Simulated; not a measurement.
**Notes on TiFeH2**

```
CELL_PARAMETERS angstrom
4.71344 0.00000 0.00000
-0.57716 4.66687 0.00000
0.00000 0.00000 2.83827
ATOMIC_POSITIONS crystal
H 0.00000 0.00000 0.00000
Ti 0.27400 0.23100 0.50000
Ti 0.72600 0.76900 0.50000
H 0.50000 0.00000 0.00000
H 0.00000 0.50000 0.50000
H 0.50000 0.50000 0.00000
Fe 0.20000 0.73600 0.00000
Fe 0.80000 0.26400 0.00000
```

Single point with PBE, no spin polarisation. Cutoff 420 eV, PAW datasets, 5×5×8 Γ-centred k mesh, fermi-dirac filling (width 0.1 eV).

(1) What is the formation energy?

(2) Where is the largest force?

(3) Is the cell too large or too small?

(4) Metal or insulator?

(5) What do density and ELF say about some of the short contacts?

Origin: a database entry at a rescaled volume. Caveats: no spin polarisation, so a magnetic state may lie lower.

Answers

(1) -0.24 eV an atom against the elements' usual phases (free molecules for gases, crystals otherwise, with no correction for O₂ or N₂), so it is bound against them; other compounds may still compete. Relaxing would lower it.

(2) The largest is on Fe7 (and as large on other atoms): 1.31 eV/Å, components (0.42, -1.24, 0.00). It makes 157° with the line to a nearest neighbour, H1 at 1.65 Å, pointing away from it.

(3) The pressure is -6.0 GPa (compression positive), so with the atoms held at these fractions the cell would first shrink; the forces are large, so a full relaxation may end otherwise. The principal stresses -7.3, -6.7, -4.1 GPa differ, so its shape would change too.

(4) It is a metal, with about 5.9 states/eV a cell as the mean within 0.25 eV of the Fermi level, mostly Fe d (51 %) and Ti d (42 %).

(5) H–Fe at 1.65 Å: least valence density 0.60 e/Å³ and ELF 0.25 there. Ti–H at 1.92 Å: least valence density 0.32 e/Å³ and ELF 0.15 there. These are pseudo-fields; inside the PAW spheres they differ from the all-electron ones.

Cost: the run behind this (8 atoms in its input) took 88 s of wall time on one thread (processor not recorded). The program was a development build.
